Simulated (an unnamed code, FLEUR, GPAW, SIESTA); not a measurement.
## MgSe: programs and potentials compared

```
Se Mg
1.0
     0.00000    2.72550    2.72550
     2.72550    0.00000    2.72550
     2.72550    2.72550    0.00000
Se Mg
1 1
Cartesian
  2.7255 2.7255 2.7255
  0.0000 0.0000 0.0000
```

Alike in all runs: task band structure; functional LDA; k mesh 8 × 8 × 8; occupations fermi-dirac, width 0.05 eV; no spin polarisation; no spin-orbit coupling. LDA stands for any of its common fits. Pressure is positive in compression and, in plane waves, holds the error of the finite cutoff. Gaps are the smaller of the mesh's and the band path's.

```json
{"program and potentials": "unnamed code, all-electron LAPW, scalar-relativistic", "plane-wave cutoff (eV)": "-", "notes": "-", "band gap (eV)": "1.66", "pressure (GPa)": "-2.10"}
{"program and potentials": "GPAW, the program's PAW data sets (release 1.2.1) made for this functional", "plane-wave cutoff (eV)": "800", "notes": "8 valence electrons an atom on average", "band gap (eV)": "1.66", "pressure (GPa)": "-2.07"}
{"program and potentials": "FLEUR, all-electron, FLAPW", "plane-wave cutoff (eV)": "-", "notes": "-", "band gap (eV)": "1.66", "pressure (GPa)": "-"}
{"program and potentials": "SIESTA, files PseudoDojo sr-lda-0.4.1-standard, DZP (energy shift 0.003 Ry; two zetas on semicore shells)", "plane-wave cutoff (eV)": "-", "notes": "atomic basis; 13 valence electrons an atom on average", "band gap (eV)": "1.76", "pressure (GPa)": "0.06"}
```

The band gap spans 1.66 (GPAW, the program's PAW data sets (release 1.2.1) made for this functional) to 1.76 eV (SIESTA, files PseudoDojo sr-lda-0.4.1-standard, DZP (energy shift 0.003 Ry; two zetas on semicore shells)), with all-electron results at 1.66. The pressure spans -2.10 (unnamed code, all-electron LAPW, scalar-relativistic) to 0.06 GPa (SIESTA, files PseudoDojo sr-lda-0.4.1-standard, DZP (energy shift 0.003 Ry; two zetas on semicore shells)), with all-electron results at -2.10. Spin-orbit coupling, left out here, moves the band edges of heavy atoms. Rows in atomic bases carry the error of their basis and grid, which can be large.

Differences between rows come from potentials, basis sets and numerical settings, since the functional is the same but for its coding. Runs on potential files found faulty are left out.

Wall time of the runs with 2 atoms in the input: LDA band structure in the unnamed code, 2.1 s. They ran on one thread of various AMD EPYC and Intel Xeon processors. The hosts were shared, and the unnamed code was a development build.
